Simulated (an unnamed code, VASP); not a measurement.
## One calculation of Cr, two programs

```
Cr
1.0
    -1.44195    1.44195    1.44195
     1.44195   -1.44195    1.44195
     1.44195    1.44195   -1.44195
Cr
1
Direct
  0.00000 0.00000 0.00000
```

Alike in both runs: task single point; functional PBEsol; k mesh 26 × 26 × 26; occupations gaussian, width 0.15 eV; no spin polarisation.

```csv
,VASP,unnamed code
version,VASP 6.6.1,unnamed code
potentials or method,"VASP PAW PBE potentials, release 64 (Cr_pv)","scalar-relativistic, plane waves, PAW"
plane-wave cutoff (eV),520,420
valence electrons in the cell,12,14
```

|  | VASP | unnamed code | unnamed code less VASP |
| --- | --- | --- | --- |
| gap on the k mesh at the Fermi level (eV) | none | none | - |
| pressure (GPa) | -18.1 | -17.6 | +0.45 |

A gap of «none» marks a metal or a gap that the smearing closes. The two sets of potentials don't hold the same shells in valence.

Caveats: so large a pressure means that the cell lies far from this level's equilibrium, or that cutoff or potentials fall short (VASP); the potentials were made for another functional, which shifts forces and pressure (VASP); the run has no spin polarisation. Spin polarisation is off, so any magnetic state and its effect on volume and gap are missing.

Time and hardware:

- unnamed code: 4.1 s of wall time on 1 thread of an Arm Neoverse V1, started by `dft run input.yaml --threads 1 --pin off --max-ram 2560MiB --backend cpu --events-out ev --progress --plain --runs-dir out`.

Each time is that of a single run on a shared host, so it is rough. A time includes anything else that the run computed. The unnamed code was a development build.
